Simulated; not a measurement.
The system is CuO (Tenorite).

```xyz
4
Lattice="2.3418 -1.7113 0.0000 2.3418 1.7113 0.0000 -0.8500 0.0000 5.0579" Properties=species:S:1:pos:R:3 pbc="T T T"
Cu    0.7459   -0.8557    2.5289
Cu    1.1709    0.8557    0.0000
O     1.7043    0.2793    3.7934
O     2.1293   -0.2793    1.2645
```

| Item | Value |
| --- | --- |
| Program | unnamed code |
| Task | relaxation of cell and atoms |
| Functional | PBEsol |
| Dispersion | D3(BJ) |
| Potentials or basis | built-in PAW |
| Cutoff | 420 eV (not typed: the program's choice for these potentials) |
| k mesh | 10 × 10 × 5 |
| Occupations | fermi-dirac, width 0.05 eV |
| Spin | no spin polarisation |

At the start: volume 10.13 Å³/atom.

Where does the relaxation end?

It ends after 23 steps and the volume is 10.43 Å³/atom (+2.9 %); space group P4_2/mmc (No. 131, to 0.05 Å).

The path:
| step | energy change (eV) | largest force (eV/Å) | volume (Å³) |
| --- | --- | --- | --- |
| 1 | 0.0000 | 0.3622 | 40.54 |
| 2 | -0.0312 | 0.2774 | 40.01 |
| 3 | -0.0594 | 0.0489 | 39.49 |
| 4 | -0.0654 | 0.0324 | 39.82 |
| 5 | -0.0716 | 0.0369 | 40.90 |
| 6 | -0.0734 | 0.0011 | 40.78 |
| 7 | -0.0734 | 0.0003 | 40.79 |
| 8 | -0.0874 | 0.0011 | 40.79 |
| 9 | -0.0945 | 0.0066 | 41.20 |
| 10 | -0.0937 | 0.0081 | 41.59 |
| 11 | -0.0949 | 0.0018 | 41.43 |
| 12 | -0.1036 | 0.0028 | 41.43 |
| 13 | -0.1063 | 0.0026 | 41.59 |
| 14 | -0.1059 | 0.0007 | 41.69 |
| 15 | -0.1063 | 0.0006 | 41.65 |
| 16 | -0.1092 | 0.0003 | 41.65 |
| 17 | -0.1100 | 0.0009 | 41.69 |
| 18 | -0.1099 | 0.0002 | 41.70 |
| 19 | -0.1106 | 0.0002 | 41.70 |
| 20 | -0.1108 | 0.0019 | 41.71 |
| 21 | -0.1109 | 0.0020 | 41.71 |
| 22 | -0.1110 | 0.0018 | 41.72 |
| 23 | -0.1109 | 0.0019 | 41.72 |

Final structure:
```yaml
crystal:
  lattice:
    - [2.02589, -2.01855, 0.15768]
    - [2.02589, 2.01855, 0.15768]
    - [-0.39480, 0.00000, 5.07003]
  atoms:
    - { symbol: Cu, position: [0.50000, 0.00000, 0.50000] }
    - { symbol: Cu, position: [0.00000, 0.50000, 0.00000] }
    - { symbol: O, position: [0.50007, 0.49993, 0.75000] }
    - { symbol: O, position: [0.49993, 0.50007, 0.25000] }
```

Caveat: the plane-wave basis is chosen anew once the cell has moved, so the energies of steps on either side of that aren't comparable; the pressure holds a Pulay correction of +0.7 GPa for the finite cutoff; the run has no spin polarisation; the PAW data sets come from PBE, with cores solved anew for the run's functional, which leaves a small shift of forces and pressure.

Run time: the PBEsol+D3(BJ) cell relaxation behind this (4 atoms in its input) took 3.2 min on 2 threads of Intel Xeon at 2.5 GHz (Skylake/Cascade Lake), with a peak memory of 0.46 GiB. Launch command: `dft run input.yaml --threads 2 --pin off --max-ram 5632MiB --backend cpu --events-out ev --progress --plain --runs-dir out`. The host was shared, so the time is rough. The program was a development build.
